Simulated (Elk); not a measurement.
# SnSe: interstitial charge against volume per atom

All results are calculated (Elk 11.2.3 patched). All-electron APW+lo DFT of a crystal at fixed atoms; charges and moments inside the muffin-tin spheres and between them, moments signed along the start.

Cell of the first row (space group Fm-3m, No. 225):
```
CELL_PARAMETERS angstrom
0.00000 2.94860 2.94860
2.94860 0.00000 2.94860
2.94860 2.94860 0.00000
ATOMIC_POSITIONS crystal
Sn 0.00000 0.00000 0.00000
Se 0.50000 0.50000 0.50000
```

Settings of every row: method all-electron APW+lo; functional PBE; relativity scalar; k mesh 7x7x7; filling fermi-dirac; smearing width 0.0272 eV; radius times cutoff 8; density cutoff 16 1/bohr; wave l max 10; potential l max 7; inner l max 3; radial mesh scale 2; empty states per atom 8; radial step 4; loop limit 120; point nuclei yes; added local orbitals none.

Atom:
```csv
element,start moment (sign of the seed field),sphere radius (Å)
Sn,0,1.3759
Se,0,1.27
```

Limits: small gap, it may come from the mesh.

```csv
row,volume per atom (Å³),interstitial charge (electrons)
1,25.635,3.5154
2,26.18,3.5471
3,26.725,3.5766
4,26.998,3.5907
5,27.271,?
6,27.544,3.6175
7,27.816,3.6303
8,28.362,3.6545
9,28.907,3.6773
```

Question: what interstitial charge should row 5 give?

Worked fit of interstitial charge. Take t = volume per atom − 27, in Å³. The shown rows have t = -1.365, -0.82, -0.275, -0.002, 0.544, 0.816, 1.362, 1.907. Least squares give interstitial charge = 3.59074 + 0.051 × t − 0.002985 × t² electrons; a straight line predicts inner rows, each left out in turn, worse (root mean square 0.0025 against 0.00017 electrons). The rows lie off it by -0.0002, 0.0002, 0.0001, 0.0001, -0.0001, -0.0001, -0.0002, 0.0002. The withheld row has t = 0.271, so the fit gives 3.59074 + 0.051 × (0.271) − 0.002985 × (0.271)² = 3.6043 electrons.

The calculation gave 3.6043 electrons. The fit meets it to the printed digit.

Run times: 9 timed runs behind this (inputs of 2 atoms) took 33 to 59 s of wall time each (median 34 s), on one thread of Arm Neoverse N1 or Arm Neoverse V1. Launch command: `OMP_NUM_THREADS=1 elk`. The hosts were shared with other jobs.
